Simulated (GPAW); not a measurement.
Input of a GPAW 26.7.0 run:

The input run.py:

```python
from ase import Atoms
from ase.eos import EquationOfState
from ase.io import Trajectory
from ase.units import GPa
from ase.parallel import parprint
from gpaw import GPAW, PW

atoms = Atoms(['Fe', 'Na', 'O', 'O'],
              cell=[[1.5090029946, 0.8712232851, 5.337054717],
                    [-1.5090029946, 0.8712232851, 5.337054717],
                    [0.0, -1.7424465703, 5.337054717]],
              scaled_positions=[[0.5, 0.5, 0.5],
                                [0.0, 0.0, 0.0],
                                [0.23486116, 0.23486116, 0.23486116],
                                [0.76513884, 0.76513884, 0.76513884]],
              pbc=True)
atoms.set_initial_magnetic_moments([3.0, 0.0, 0.0, 0.0])

traj = Trajectory('eos.traj', 'w')
volumes, energies = [], []
for x in [0.94, 0.96, 0.98, 1.0, 1.02, 1.04, 1.06]:
    a = atoms.copy()
    a.set_cell(atoms.cell * x**(1 / 3), scale_atoms=True)
    calc = GPAW(mode=PW(800),
                xc='PBE',
                kpts={'size': (10, 10, 10), 'gamma': True},
                occupations={'name': 'fermi-dirac', 'width': 0.05},
                nbands=27,
                convergence={'density': 1e-05, 'energy': 1e-05},
                maxiter=150,
                txt=f'eos-{x:.2f}.txt')
    a.calc = calc
    energies.append(a.get_potential_energy(force_consistent=True))
    volumes.append(a.get_volume())
    p = -a.get_stress()[:3].mean() / GPa
    calc.write(f'eos-{x:.2f}.gpw')
    traj.write(a)
    parprint(f'{x:.2f} {volumes[-1]:10.4f} A^3 {energies[-1]:14.6f} eV {p:9.3f} GPa', flush=True)

v0, e0, B = EquationOfState(volumes, energies, eos='birchmurnaghan').fit()
parprint(f'V0 = {v0:.4f} A^3, E0 = {e0:.6f} eV, B0 = {B / GPa:.2f} GPa')
```

Potentials or basis: GPAW PAW data sets (gpaw-data 1.2.1), pw.

Command:

```console
$ OMP_NUM_THREADS=1 mpirun -n 4 gpaw python run.py
```

Q: Estimate the equilibrium volume.

A: 11.02 Å³/atom (rough: see the caveat).

Q: Predict the bulk modulus at fixed shape and positions.

A: 139 GPa (rough).

Energy against volume, from the lowest point:
| volume (Å³/atom) | energy (meV/atom) |
| --- | --- |
| 9.893 | 55.42 |
| 10.104 | 35.89 |
| 10.314 | 20.69 |
| 10.525 | 9.81 |
| 10.735 | 3.03 |
| 10.946 | 0.00 |
| 11.156 | 0.45 |

Caveat: the fit is doubtful: noisy points or a state that changes with volume; the cell was scaled at fixed shape and fractional positions, which overstates the stiffness of a crystal with free parameters, most of all of layers and chains; the program warned that so skewed a cell can give wrong results.

The PBE equation of state behind this (4 atoms in its input) took 23 min on 4 MPI ranks of Arm Neoverse V2. The host was shared with other jobs.
